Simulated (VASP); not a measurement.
# Li2Se (Fm-3m) in VASP: a series of runs, part 2 of 2

VASP 6.6.1. The steps go on from the part before.

### 4 Relaxation of cell and atoms, PBE+D3

INCAR

```
PREC     = Accurate       # precision mode
ENCUT    = 600            # plane-wave cutoff, eV
EDIFF    = 1E-6           # SCF threshold, eV
ISMEAR   = -1             # smearing method
SIGMA    = 0.05           # smearing width, eV
LREAL    = False          # projectors in reciprocal space
LASPH    = True           # aspherical terms in the spheres
NELM     = 60             # most SCF steps
ALGO     = Normal         # electronic algorithm
ISIF     = 3              # what is computed and relaxed
LWAVE    = False          # write WAVECAR
LCHARG   = False          # write CHGCAR
GGA      = PE             # functional
IVDW     = 11             # dispersion correction
IBRION   = 2              # ionic algorithm
NSW      = 40             # ionic steps
EDIFFG   = -0.01          # ionic threshold
```

KPOINTS

```
regular mesh
0
Gamma
  8 8 8
```

POSCAR

```
Li2Se
1.0
    0.0000000000      3.0025000000      3.0025000000
    3.0025000000      0.0000000000      3.0025000000
    3.0025000000      3.0025000000      0.0000000000
Se Li
1 2
Direct
    0.0000000000      0.0000000000      0.0000000000
    0.7500000000      0.7500000000      0.7500000000
    0.2500000000      0.2500000000      0.2500000000
```

Potentials or basis: VASP PAW PBE potentials, release 64 (Se, Li_sv).

Started as:

```
$ cat potpaw_PBE.64/Se/POTCAR potpaw_PBE.64/Li_sv/POTCAR > POTCAR
$ mpirun -np 1 vasp_std > vasp.out
```

OUTCAR:

```text
PREC = Accurate
   ENCUT = 600
   EDIFF = 1E-6
   ISMEAR = -1
   LREAL = False
   LASPH = True
   NELM = 60
   ISIF = 3
   GGA = PE
   IVDW = 11
   IBRION = 2
   NSW = 40
   EDIFFG = -0.01
 IVDW          = 11

 ion  position               nearest neighbor table
   1  0.000  0.000  0.000-   2 2.60   3 2.60   2 2.60   2 2.60   2 2.60   3 2.60   3 2.60   3 2.60

   2  0.750  0.750  0.750-   1 2.60   1 2.60   1 2.60   1 2.60
   3  0.250  0.250  0.250-   1 2.60   1 2.60   1 2.60   1 2.60

  LATTYP: Found a face centered cubic cell.
 ALAT       =     6.0050000000

  Lattice vectors:

 A1 = (   0.0000000000,   3.0025000000,   3.0025000000)
 A2 = (   3.0025000000,   0.0000000000,   3.0025000000)
 A3 = (   3.0025000000,   3.0025000000,   0.0000000000)

Analysis of symmetry for initial positions (statically):
[... 227 lines left out ...]
 k-point     1 :       0.0000    0.0000    0.0000
  band No.  band energies     occupation
      1     -43.4564      2.00000
      2     -43.4289      2.00000
      3     -10.2813      2.00000
      4       1.2029      2.00000
      5       1.2029      2.00000
      6       1.2029      2.00000
      7       4.7444      0.00000
      8       6.8385      0.00000
      9       6.8385      0.00000
     10       6.8385      0.00000
[... 339 lines left out ...]
--------------------------------------- Ionic step        3  -------------------------------------------

 number of electron      12.0000002 magnetization

 Free energy of the ion-electron system (eV)
  ---------------------------------------------------
  ext. energy  EPLUGINS =         0.00000000
  ---------------------------------------------------
  free energy    TOTEN  =       -11.10970210 eV

  energy without entropy =      -11.10970210  energy(sigma->0) =      -11.10970210

 E-fermi :   2.4972     XC(G=0):  -8.4975

 val. band max:        1.3685681894   @ k =   0.0000   0.0000   0.0000
 cond. band min:       4.2862752364   @ k =   0.5000   0.5000   0.0000
 fundamental gap:      2.9177070470
 Fermi energy:         2.4972193422

 k-point     1 :       0.0000    0.0000    0.0000
  band No.  band energies     occupation
      1     -43.2499      2.00000
      2     -43.2192      2.00000
      3     -10.1940      2.00000
      4       1.3686      2.00000
      5       1.3686      2.00000
      6       1.3686      2.00000
      7       5.0316      0.00000
      8       7.0152      0.00000
      9       7.0152      0.00000
     10       7.0152      0.00000
[... 333 lines left out ...]
  FREE ENERGIE OF THE ION-ELECTRON SYSTEM (eV)
  ---------------------------------------------------
  free  energy   TOTEN  =       -11.7109151198 eV

  energy  without entropy=      -11.7109151198  energy(sigma->0) =      -11.71091512

 reached required accuracy - stopping structural energy minimisation
```

CONTCAR:

```text
Li2Se
   1.00000000000000
     0.0000000000000000    2.9398068453731550    2.9398068453731550
     2.9398068453731550    0.0000000000000000    2.9398068453731550
     2.9398068453731550    2.9398068453731550    0.0000000000000000
  Se              Li
     1     2
Direct
     0.0000000000000000    0.0000000000000000    0.0000000000000000
     0.7500000000000000    0.7500000000000000    0.7500000000000000
     0.2500000000000000    0.2500000000000000    0.2500000000000000

  0.00000000E+00  0.00000000E+00  0.00000000E+00
  0.00000000E+00  0.00000000E+00  0.00000000E+00
  0.00000000E+00  0.00000000E+00  0.00000000E+00
```

Wall time 19 s (1 thread of Intel Xeon 6975P-C (Granite Rapids), shared host); peak memory 0.23 GiB.

Results:

| Item | Value |
| --- | --- |
| Free energy | -11.7109 eV |
| Relaxed volume | 16.94 Å³/atom |
| Relaxed cell | a = 4.158 Å, b = 4.158 Å, c = 4.158 Å, α = 60.00°, β = 60.00°, γ = 60.00° |
| Space group after relaxing (to 0.05 Å) | Fm-3m (No. 225) |
| Energy gained by relaxing | 8.2 meV/atom |
| Ionic steps | 3 |
| Pressure after relaxing | -0.1 GPa |
| Band gap on the k mesh | 2.92 eV, indirect (least direct gap 3.66 eV) |
| Dispersion energy per atom | -0.200 eV |

Step by step:
| step | energy change (eV) | largest force (eV/Å) | pressure (GPa) | volume (Å³) |
| --- | --- | --- | --- | --- |
| 1 | 0.0000 | 0.0000 | -2.18 | 54.14 |
| 2 | -0.0194 | 0.0000 | -1.06 | 52.24 |
| 3 | -0.0245 | 0.0000 | -0.06 | 50.81 |

Final structure:
```xyz
3
Lattice="0.0000 2.9398 2.9398 2.9398 0.0000 2.9398 2.9398 2.9398 0.0000" Properties=species:S:1:pos:R:3 pbc="T T T"
Se    0.0000    0.0000    0.0000
Li    4.4097    4.4097    4.4097
Li    1.4699    1.4699    1.4699
```

Levels at points of the mesh, in eV from the valence-band top:
```
           k point  band 2  band 3  band 4  band 5  band 6  band 7  band 8  band 9  band 10
(0.00, 0.00, 0.00)  -44.59  -11.56    0.00    0.00    0.00    3.66    5.65    5.65     5.65
(0.50, 0.00, 0.00)  -44.60  -11.15   -3.12   -0.58   -0.58    5.37    5.99    5.99     8.21
(0.50, 0.50, 0.00)  -44.60  -11.03   -2.42   -1.57   -1.57    2.92    6.34   10.74    10.74
```

Caveat: the cutoff is under 1.25 times the usual one of these potentials, so pressure, stress and relaxed cells hold a basis-set (Pulay) error. A k mesh can miss the band edges.

### 5 Relaxation of cell and atoms, PBE+D3(BJ)

INCAR: that of step 4 with these lines changed.

```diff
@@ -7,3 +7,3 @@
 LASPH    = True           # aspherical terms in the spheres
-NELM     = 60             # most SCF steps
+NELM     = 100            # most SCF steps
 ALGO     = Normal         # electronic algorithm
@@ -13,5 +13,5 @@
 GGA      = PE             # functional
-IVDW     = 11             # dispersion correction
+IVDW     = 12             # dispersion correction
 IBRION   = 2              # ionic algorithm
 NSW      = 40             # ionic steps
-EDIFFG   = -0.01          # ionic threshold
+EDIFFG   = -0.005         # ionic threshold
```

KPOINTS is that of step 4.

POSCAR is that of step 4.

Potentials or basis: VASP PAW PBE potentials, release 64 (Se, Li_sv).

Started as:

```
$ cat potpaw_PBE.64/Se/POTCAR potpaw_PBE.64/Li_sv/POTCAR > POTCAR
$ mpirun -np 1 vasp_std > vasp.out
```

OUTCAR:

```text
PREC = Accurate
   ENCUT = 600
   EDIFF = 1E-6
   ISMEAR = -1
   LREAL = False
   LASPH = True
   NELM = 100
   ISIF = 3
   GGA = PE
   IVDW = 12
   IBRION = 2
   NSW = 40
   EDIFFG = -0.005
 IVDW          = 12

 ion  position               nearest neighbor table
   1  0.000  0.000  0.000-   2 2.60   3 2.60   2 2.60   2 2.60   2 2.60   3 2.60   3 2.60   3 2.60

   2  0.750  0.750  0.750-   1 2.60   1 2.60   1 2.60   1 2.60
   3  0.250  0.250  0.250-   1 2.60   1 2.60   1 2.60   1 2.60

  LATTYP: Found a face centered cubic cell.
 ALAT       =     6.0050000000

  Lattice vectors:

 A1 = (   0.0000000000,   3.0025000000,   3.0025000000)
 A2 = (   3.0025000000,   0.0000000000,   3.0025000000)
 A3 = (   3.0025000000,   3.0025000000,   0.0000000000)

Analysis of symmetry for initial positions (statically):
=====================================================================
 Subroutine PRICEL returns:
 Original cell was already a primitive cell.

 Routine SETGRP: Setting up the symmetry group for a
 face centered cubic supercell.

 Subroutine GETGRP returns: Found 48 space group operations
 (whereof 48 operations were pure point group operations)
 out of a pool of 48 trial point group operations.

The static configuration has the point symmetry O_h .

Analysis of symmetry for dynamics (positions and initial velocities):
=====================================================================
 Subroutine PRICEL returns:
 Original cell was already a primitive cell.

[... 160 lines left out ...]

------------------------ aborting loop because EDIFF is reached ----------------------------------------

 Edisp (eV)   -0.78385

 E8    (eV) :    -0.3235
[... 32 lines left out ...]
--------------------------------------- Ionic step        2  -------------------------------------------

 number of electron      11.9999999 magnetization

 E-fermi :   2.2455     XC(G=0):  -8.4180

 val. band max:        1.2411562320   @ k =   0.0000   0.0000   0.0000
 cond. band min:       4.1790484108   @ k =   0.5000   0.5000   0.0000
 fundamental gap:      2.9378921788
 Fermi energy:         2.2455447320

 k-point     1 :       0.0000    0.0000    0.0000
  band No.  band energies     occupation
      1     -43.4080      2.00000
      2     -43.3798      2.00000
      3     -10.2610      2.00000
      4       1.2412      2.00000
      5       1.2412      2.00000
      6       1.2412      2.00000
      7       4.8108      0.00000
      8       6.8795      0.00000
      9       6.8795      0.00000
     10       6.8795      0.00000
[... 380 lines left out ...]
--------------------------------------- Ionic step        4  -------------------------------------------

 number of electron      12.0000004 magnetization

 Free energy of the ion-electron system (eV)
  ---------------------------------------------------
  ext. energy  EPLUGINS =         0.00000000
  ---------------------------------------------------
  free energy    TOTEN  =       -11.09803588 eV

  energy without entropy =      -11.09803588  energy(sigma->0) =      -11.09803588

 E-fermi :   2.4653     XC(G=0):  -8.5501

 val. band max:        1.4547813912   @ k =   0.0000   0.0000   0.0000
 cond. band min:       4.3581278627   @ k =   0.5000   0.5000   0.0000
 fundamental gap:      2.9033464715
 Fermi energy:         2.4653328236

 k-point     1 :       0.0000    0.0000    0.0000
  band No.  band energies     occupation
      1     -43.1442      2.00000
      2     -43.1116      2.00000
      3     -10.1484      2.00000
      4       1.4548      2.00000
      5       1.4548      2.00000
      6       1.4548      2.00000
      7       5.1806      0.00000
      8       7.1060      0.00000
      9       7.1060      0.00000
     10       7.1060      0.00000
[... 333 lines left out ...]
  FREE ENERGIE OF THE ION-ELECTRON SYSTEM (eV)
  ---------------------------------------------------
  free  energy   TOTEN  =       -11.9506291565 eV

  energy  without entropy=      -11.9506291565  energy(sigma->0) =      -11.95062916

 reached required accuracy - stopping structural energy minimisation
```

Wall time 22 s (1 thread of Intel Xeon 6975P-C (Granite Rapids), shared host); peak memory 0.23 GiB.

Results:

| Property | Result |
| --- | --- |
| Free energy | -11.9506 eV |
| Relaxed volume | 16.70 Å³/atom |
| Relaxed cell | a = 4.138 Å, b = 4.138 Å, c = 4.138 Å, α = 60.00°, β = 60.00°, γ = 60.00° |
| Space group after relaxing (to 0.05 Å) | Fm-3m (No. 225) |
| Energy gained by relaxing | 11.5 meV/atom |
| Ionic steps | 4 |
| Pressure after relaxing | 0.0 GPa |
| Band gap on the k mesh | 2.90 eV, indirect (least direct gap 3.73 eV) |
| Dispersion energy per atom | -0.284 eV |

Step by step:
```tsv
step	energy change (eV)	largest force (eV/Å)	pressure (GPa)	volume (Å³)
1	0.0000	0.0000	-2.57	54.14
2	-0.0271	0.0000	-1.27	51.90
3	-0.0343	0.0000	-0.08	50.22
4	-0.0344	0.0000	-0.02	50.11
```

Final structure:
```
Se Li
1.0
     0.00000    2.92616    2.92616
     2.92616    0.00000    2.92616
     2.92616    2.92616    0.00000
Se Li
1 2
Cartesian
  2.9262 2.9262 5.8523
  4.3892 4.3892 4.3892
  1.4631 1.4631 1.4631
```

Caveat: the cutoff is under 1.25 times the usual one of these potentials, so pressure, stress and relaxed cells hold a basis-set (Pulay) error. Expect the measured gap to be larger: semilocal functionals such as PBE lack the derivative discontinuity.

### 6 Overview

```tsv
task	level	cell	cutoff (eV)	smearing	gap on the mesh (eV)	pressure (GPa)	relaxed volume (Å³/atom)
single point	PBE	as given	520	gaussian 0.023 eV	2.97	-	-
single point	PBE	as given	520	gaussian 0.028 eV	2.97	-	-
relaxation of cell and atoms	PBE+D3	relaxed	600	fermi-dirac 0.05 eV	2.92	-0.1	16.94
relaxation of cell and atoms	PBE+D3(BJ)	relaxed	600	fermi-dirac 0.05 eV	2.90	0.0	16.70
```

Alike in all rows: potentials or basis VASP PAW PBE potentials, release 64 (Se, Li_sv); no spin polarisation; k mesh 8 × 8 × 8.

Caveats: the cutoff is under 1.25 times the usual one of these potentials, so pressure, stress and relaxed cells hold a basis-set (Pulay) error.

Absolute energies hang on the potentials; compare differences alone.
